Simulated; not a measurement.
**Generalised stacking fault in AlGaN$_{2}$**

Theory: DFT r2SCAN, scalar-relativistic, plane waves, PAW. Cutoff 500 eV, Γ-centred 7×7×2 k-points, Gaussian smearing of 0.05 eV. No spin polarisation. Energies are free energies at this smearing, counted from the undisturbed cell; pressure is positive in compression.

Reference structure (relaxed at this level; it needn't be the usual structure):

```
CELL_PARAMETERS angstrom
-3.13853 0.00000 0.00000
0.00000 -3.13853 0.00000
0.00000 0.00000 13.26707
ATOMIC_POSITIONS crystal
Al 0.50000 0.50000 0.12317
Al 0.50000 0.50000 0.45650
Al 0.50000 0.50000 0.78983
Ga 0.00000 0.00000 0.28983
Ga 0.00000 0.00000 0.62317
Ga 0.00000 0.00000 0.95650
N 0.50000 0.00000 0.20286
N 0.50000 0.00000 0.53619
N 0.50000 0.00000 0.86953
N 0.00000 0.50000 0.04347
N 0.00000 0.50000 0.37681
N 0.00000 0.50000 0.71014
```

The cut lies on the cell's a–b face, a (0 0 1) plane (indices in the standard cell, whose axes needn't be the Cartesian ones shown) of area 9.85 Å², between layers 1.15 Å apart. Vector c is tilted by f times 1·a + 0·b (length 3.139 Å) with the atoms' Cartesian places fixed: one unrelaxed fault a cell.

```csv
f,γ (mJ/m²)
0.0000,0
0.1000,349
0.2000,1392
0.3000,2974
0.4000,4564
0.5000,5289
```

(1) Predict the gap on the mesh (eV) at each point.

Answers

(1)
| f | gap on the mesh (eV) |
| --- | --- |
| 0.0000 | 3.37 |
| 0.1000 | 3.28 |
| 0.2000 | 2.93 |
| 0.3000 | 2.14 |
| 0.4000 | 1.01 |
| 0.5000 | 0.36 |

Cost: 6 runs of about 3.9 core-minutes in all, on AMD EPYC 7R32 (Zen 2) (shared hosts).